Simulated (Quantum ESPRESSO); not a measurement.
SrCrO3, 5 atoms in the cell. Symmetry: Pm-3m, No. 221, cubic system. Conventional cell: a = 3.893 Å, b = 3.893 Å, c = 3.893 Å, α = 90.00°, β = 90.00°, γ = 90.00°. Sr (site symmetry m-3m) is surrounded by 12 O at 2.75 Å. Cr (site symmetry m-3m) is surrounded by 6 O at 1.95 Å. Around O (site symmetry 4/mmm) lie 2 Cr at 1.95 Å. The cell comes from a database or a generator and needn't be the stable form of this composition.

| Property | Result |
| --- | --- |
| Program | Quantum ESPRESSO 7.5 |
| Task | single point |
| Functional | PBE |
| Potentials or basis | SSSP 1.3 efficiency PBE |
| Cutoff | 748 eV |
| Density cutoff | 5987 eV |
| k mesh | 7 × 7 × 7 |
| Occupations | fermi-dirac, width 0.05 eV |
| Spin | collinear spin, ferromagnetic start |
| Starting moments | [0.0, 3.0, 0.0, 0.0, 0.0] μB |
| Mixing beta | 0.3 |
| Most SCF iterations | 120 |
| SCF threshold | 1e-09 Ry |

Potentials or basis: SSSP 1.3 efficiency PBE.

Command:

```sh
$ OMP_NUM_THREADS=1 pw.x -in pw.in > pw.out
```

Hardware: 1 thread of AMD EPYC 9R45 96-Core Processor (Zen 5), on a shared host.

How long does it take, and how much memory?

It took 37 s on 1 thread of AMD EPYC 9R45 96-Core Processor (Zen 5), with other jobs on the host, peak memory 0.32 GiB. Counts: scf iterations 14, bands 33, k points 20, g dense 62213.
